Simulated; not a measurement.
# YbMn2Ge2: the cost of one run

Program: an electronic-structure code. Level of theory: DFT PBE, PAW, plane waves, scalar-relativistic. These are calculated values, not measurements.

### Step 1. The structure to begin with

The structure is tetragonal, space group I4/mmm (No. 139). Conventional cell: a = 4.043 Å, b = 4.043 Å, c = 10.941 Å, α = 90.00°, β = 90.00°, γ = 90.00°. Ge (site symmetry 4mm) is surrounded by 1 Ge at 2.49 Å and 4 Mn at 2.51 Å. Mn (site symmetry -4m2) is surrounded by 4 Ge at 2.51 Å and 4 Mn at 2.86 Å. Yb (site symmetry 4/mmm) is surrounded by 8 Ge at 3.12 Å and 8 Mn at 3.40 Å.

Coordinates:

```
Ge Mn Yb
1.0
    -2.02160    2.02160    5.47040
     2.02160   -2.02160    5.47040
     2.02160    2.02160   -5.47040
Ge Mn Yb
2 2 1
Direct
  0.38630 0.38630 0.00000
  0.61370 0.61370 0.00000
  0.75000 0.25000 0.50000
  0.25000 0.75000 0.50000
  0.00000 0.00000 0.00000
```

Labels such as Yb5 number the atoms in the order of the input file.

Planned first: parallel moments, plain SCF; opposed moments +--, plain SCF; no spin polarisation; spin on, no moments given (the program may seed its own), plain SCF; opposed moments ++-, plain SCF. What is tried next depends on their ends.

“Plain SCF” means no search for lower states. 

Moments by site are taken inside atomic spheres; the rest lies between them.

### Step 2. Parallel moments, plain SCF

File input.yaml:

```yaml
crystal:
  lattice:
    - [-2.0216, 2.0216, 5.4704]
    - [2.0216, -2.0216, 5.4704]
    - [2.0216, 2.0216, -5.4704]
  atoms:
    - { symbol: Ge, position: [0.3863, 0.3863, 0.0] }
    - { symbol: Ge, position: [0.6137, 0.6137, 0.0] }
    - { symbol: Mn, position: [0.75, 0.25, 0.5], spin: 4.5 }
    - { symbol: Mn, position: [0.25, 0.75, 0.5], spin: 4.5 }
    - { symbol: Yb, position: [0.0, 0.0, 0.0], spin: 1.0 }
magnetization:
  spin_polarized: true
hamiltonian:
  xc: pbe
  pseudopotentials: { kind: paw }
basis:
  ecutwfc: 420
kpoints:
  mp_grid: { grid: [6, 6, 7] }
scf:
  occupations: { method: fermi_dirac, width: 0.1 }
  lower_state_search: "off"
output:
  forces: true
  stress: true
```

On the command line:

```sh
$ dft run input.yaml --threads 2 --pin off --max-ram 5120MiB --backend cpu --events-out ev --progress --plain --runs-dir out
```

What time and memory should one allow on 2 threads of Intel Xeon Platinum 8488C (Sapphire Rapids), shared host?

About 61 s, with a peak of 0.84 GiB.
